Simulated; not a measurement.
Debugging a comparison of functionals at one structure of SrN2, space group I4/mmm (Python API).

The cells in order, each with its output:

**Cell 1**
```python
import warnings

import dft as az
from ase import Atoms
import pandas as pd

params = {
    'k_density': 2.8,
    'occupations': 'fixed',
    'tolerance': 1e-08,
}

warnings.simplefilter('ignore', az.DeckWarning)
```

**Cell 2**
```python
atoms = Atoms(
    ['Sr', 'N', 'N'],
    scaled_positions=[
        (0.0, 0.0, 0.0),
        (0.4024, 0.4024, 0.0),
        (0.5976, 0.5976, 0.0),
    ],
    cell=[
        (-1.90595, 1.90595, 3.1413),
        (1.90595, -1.90595, 3.1413),
        (1.90595, 1.90595, -3.1413),
    ],
    pbc=True,
)
xtal = az.Crystal.from_ase(atoms)
```

**Cell 3**
```python
model = xtal.calculation()
model = model.basis(24 * az.Ry, xc_grid=3).accuracy('low')
model = model.kpoints(density=params['k_density'])
model = model.occupations(params['occupations']).scf(tolerance=params['tolerance'])
model = model.band_table()
```

**Cell 4**
```python
rows = []
for value in ['lda', 'pbesol', 'blyp']:
    report = model.functional(value).run(threads=1, pin='off').report
    rows.append((value, report['free_energy_ev'] / len(report['lattice']['sites']), report['n_iterations'], report['gap_by_band_count_ev'], report['n_kpoints']))

table = pd.DataFrame(rows, columns=['functional', 'F/atom (eV)', 'iterations', 'gap by band count (eV)', 'k-points'])
table.round(5)
```
Output:
```text
RunWarning: iter 1: σ=0 fill of 10 bands saw a band overlap (occupied 10.3162 eV > unoccupied 8.5518 eV) — on an unconverged iterate often a transient of an unconverged empty band; one that stands at the close is told there (band_overlap_at_count); if the run fails to converge, the spectrum is likely genuinely [...]
RunWarning: a fill by count may have filled part of one level: at k-index 0 the highest filled band, 8.393541 eV, and the lowest empty band, 8.393541 eV, stand 3.197e-14 eV apart, within the solve's uncertainty, 1.000e-4 eV. If they are one level, whatever splits it, however little, can move the result. A smearing [...]
RunWarning: the bands overlap at the fill by count (10 filled at each k-point of a channel): the highest filled level, 10.117349 eV at k-index 39, stands 1.7238 eV over the lowest empty one, 8.393541 eV at k-index 0, so that a fill of the lowest levels lies lower and no gap is reported. A metal, or a carrier in a [...]
  functional  F/atom (eV)  iterations  gap by band count (eV)  k-points
0        lda  -1397.79892           7                -1.72381        40
1     pbesol  -1416.81990           7                -1.76512        40
2       blyp  -1442.81198           7                -1.98650        40
```

The session ran to its end, but the result can't be trusted. Why?

The fault: fixed occupations, though the bands overlap at this level of theory. The correction:

```diff
--- before
+++ after
@@
     'k_density': 2.8,
-    'occupations': 'fixed',
+    'occupations': 'fermi_dirac',
+    'width_ev': 0.05,
     'tolerance': 1e-08,
@@
 model = model.kpoints(density=params['k_density'])
-model = model.occupations(params['occupations']).scf(tolerance=params['tolerance'])
-model = model.band_table()
+model = model.occupations(params['occupations'], width=params['width_ev']).scf(tolerance=params['tolerance'])
 
@@
     report = model.functional(value).run(threads=1, pin='off').report
-    rows.append((value, report['free_energy_ev'] / len(report['lattice']['sites']), report['n_iterations'], report['gap_by_band_count_ev'], report['n_kpoints']))
+    rows.append((value, report['free_energy_ev'] / len(report['lattice']['sites']), report['n_iterations'], report['n_kpoints']))
 
-table = pd.DataFrame(rows, columns=['functional', 'F/atom (eV)', 'iterations', 'gap by band count (eV)', 'k-points'])
+table = pd.DataFrame(rows, columns=['functional', 'F/atom (eV)', 'iterations', 'k-points'])
 table.round(5)
```

Notebook, run cell by cell (the value of a cell's last expression is shown):

**Cell 1**
```python
import warnings

import dft as az
from ase import Atoms
import pandas as pd

params = {
    'k_density': 2.8,
    'occupations': 'fermi_dirac',
    'width_ev': 0.05,
    'tolerance': 1e-08,
}

warnings.simplefilter('ignore', az.DeckWarning)
```

**Cell 2**
```python
atoms = Atoms(
    ['Sr', 'N', 'N'],
    scaled_positions=[
        (0.0, 0.0, 0.0),
        (0.4024, 0.4024, 0.0),
        (0.5976, 0.5976, 0.0),
    ],
    cell=[
        (-1.90595, 1.90595, 3.1413),
        (1.90595, -1.90595, 3.1413),
        (1.90595, 1.90595, -3.1413),
    ],
    pbc=True,
)
xtal = az.Crystal.from_ase(atoms)
```

**Cell 3**
```python
model = xtal.calculation()
model = model.basis(24 * az.Ry, xc_grid=3).accuracy('low')
model = model.kpoints(density=params['k_density'])
model = model.occupations(params['occupations'], width=params['width_ev']).scf(tolerance=params['tolerance'])
```

**Cell 4**
```python
rows = []
for value in ['lda', 'pbesol', 'blyp']:
    report = model.functional(value).run(threads=1, pin='off').report
    rows.append((value, report['free_energy_ev'] / len(report['lattice']['sites']), report['n_iterations'], report['n_kpoints']))

table = pd.DataFrame(rows, columns=['functional', 'F/atom (eV)', 'iterations', 'k-points'])
table.round(5)
```
Output:
```text
  functional  F/atom (eV)  iterations  k-points
0        lda  -1397.88956           7        40
1     pbesol  -1416.91091           7        40
2       blyp  -1442.90491           7        40
```

The cutoff lies under the one recommended for these potentials. BLYP can be off by several per cent in the lattices of metals, and by several GPa in the pressure at a fixed cell. For a metal this k-point mesh is coarse: on a finer one energies can move by several to tens of meV an atom and pressures by half a GPa or more, differences at one mesh by less. The structure is a deposited one; some such entries were measured under pressure or heat, so a shift against it needn't be the functional's error alone. Total energies of different functionals can't be compared; pressures, moments and gaps at this one structure can. The script silences the warnings on its input, which a real study should read. Finished in 3.2 s on 1 thread of Intel(R) Xeon(R) Processor @ 2.30GHz (shared host), peak memory 0.52 GiB.
